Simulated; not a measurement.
Computed with DFT PBE, scalar-relativistic, plane waves, PAW. Settings: cutoff 420 eV, Γ-centred meshes spaced at most about 0.3 Å⁻¹, and about 0.25 Å⁻¹ or finer for metals (2π included), Gaussian smearing. No spin polarisation.

Each guess is relaxed in cell and atoms at zero pressure, on a coarse mesh first where it starts far from rest and then on a converged one. The steps can't lower the symmetry of the start, but it can rise. Energies are static (0 K, no zero-point motion).

This guess for Rb3As isn't its lowest structure:

```
Rb As
1.0
     6.72680    0.00000    0.00000
    -3.36340    5.82558    0.00000
     0.00000    0.00000    4.57058
Rb As
3 1
Direct
  0.50000 0.00000 0.00000
  0.00000 0.50000 0.00000
  0.50000 0.50000 0.00000
  0.00000 0.00000 0.50000
```

Question: What does it relax into?

Answer: P6/mmm at 44.8 Å³/atom → P6/mmm at 45.5 Å³/atom. Conventional cell: a = 7.201 Å, c = 4.049 Å. Rb has 4 Rb at 3.60 Å, 2 Rb at 4.05 Å and 4 As at 4.13 Å; around As lie 2 As at 4.05 Å and 12 Rb at 4.13 Å.

Space group P6/mmm (No. 191). a = 7.201 Å, b = 7.201 Å, c = 4.049 Å, α = 90.00°, β = 90.00°, γ = 120.00°
```tsv
atom	site	symmetry	x	y	z
Rb	3f	mmm	0.5000	0.0000	0.0000
As	1b	6/mmm	0.0000	0.0000	0.5000
```

Question: How far does this end lie above the lowest form of Rb3As relaxed in the same way, and what is that form?

Answer: It lies 0.46 eV/atom above the lowest of the 9 forms computed, a structure that the Crystallography Open Database (COD) lists, of the Na3As type. Space group P6_3/mmc (No. 194), hexagonal, a = 6.174 Å, c = 10.868 Å. Around Rb on a site of symmetry -6m2 lie 3 As at 3.56 Å and 6 Rb at 4.03 Å; Rb on a site of symmetry 3m is surrounded by 1 As at 3.56 Å, 7 Rb at 3.74–4.03 Å and 3 As at 4.03 Å; around As lie 5 Rb at 3.56 Å and 6 Rb at 4.03 Å. That form has 44.8 Å³/atom and no gap on its mesh, nor has the guess's end. Counting Rb atoms around As (those within 1.25 times the shortest such distance or 1.15 times the sum of covalent radii; a plus sign parts nearer from farther groups; the shortest distance is added where it is long for a bond), the guess's end has As 12 from 4.1 Å and the lowest form has As 5+6.

Some structure types and database cells were kept out of the candidates from the start, so a known form may be missing.
